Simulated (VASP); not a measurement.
The system is TlCu2S2 (Thalcusite).

```
Tl Cu S
1.0
    -1.88855    1.88855    6.68955
     1.88855   -1.88855    6.68955
     1.88855    1.88855   -6.68955
Tl Cu S
1 2 2
Direct
  0.00000 0.00000 0.00000
  0.25000 0.75000 0.50000
  0.75000 0.25000 0.50000
  0.64000 0.64000 0.00000
  0.36000 0.36000 0.00000
```

```yaml
Program: VASP 6.6.1
Task: relaxation of cell and atoms
Functional: PBEsol
Potentials_or_basis: VASP PAW PBE potentials, release 64 (Tl_d, Cu, S)
Cutoff: 600 eV
k_mesh: 7 × 7 × 7
Occupations: fermi-dirac, width 0.05 eV
Spin: no spin polarisation
```

At the start: pressure -4.5 GPa; volume 19.09 Å³/atom.

How do energy, volume and symmetry change on relaxing?

Over 13 steps the energy falls by 26.4 meV/atom and the volume is 18.34 Å³/atom (-3.9 %); space group I4/mmm (No. 139, to 0.05 Å).

The path:
```tsv
step	energy change (eV)	largest force (eV/Å)	pressure (GPa)	volume (Å³)
1	0.0000	0.9331	-4.51	95.44
2	-0.1063	0.0908	2.35	88.20
3	-0.1194	0.1887	0.43	89.85
4	-0.1193	0.2054	0.31	89.96
5	-0.1242	0.1517	0.27	90.38
6	-0.1311	0.0078	0.01	91.63
7	-0.1311	0.0235	-0.01	91.77
8	-0.1317	0.0067	-0.08	91.79
9	-0.1318	0.0016	-0.08	91.79
10	-0.1318	0.0206	-0.12	91.81
11	-0.1318	0.0111	-0.09	91.80
12	-0.1318	0.0202	0.11	91.55
13	-0.1319	0.0005	0.00	91.71
```

Final structure:
```
CELL_PARAMETERS angstrom
-1.84908 1.84908 6.70567
1.84908 -1.84908 6.70567
1.84908 1.84908 -6.70567
ATOMIC_POSITIONS crystal
Tl 0.00000 0.00000 0.00000
Cu 0.25000 0.75000 0.50000
Cu 0.75000 0.25000 0.50000
S 0.64553 0.64553 0.00000
S 0.35447 0.35447 0.00000
```

Caveat: the PAW data sets were made with another functional, which shifts forces and pressure a little; the run has no spin polarisation.

Cost: the PBEsol cell relaxation behind this (5 atoms in its input) took 47 min on one MPI rank of Intel Xeon Platinum 8375C (Ice Lake). Launch command: `mpirun -np 1 vasp_std > vasp.out`. The host was shared with other jobs, which can slow a run.
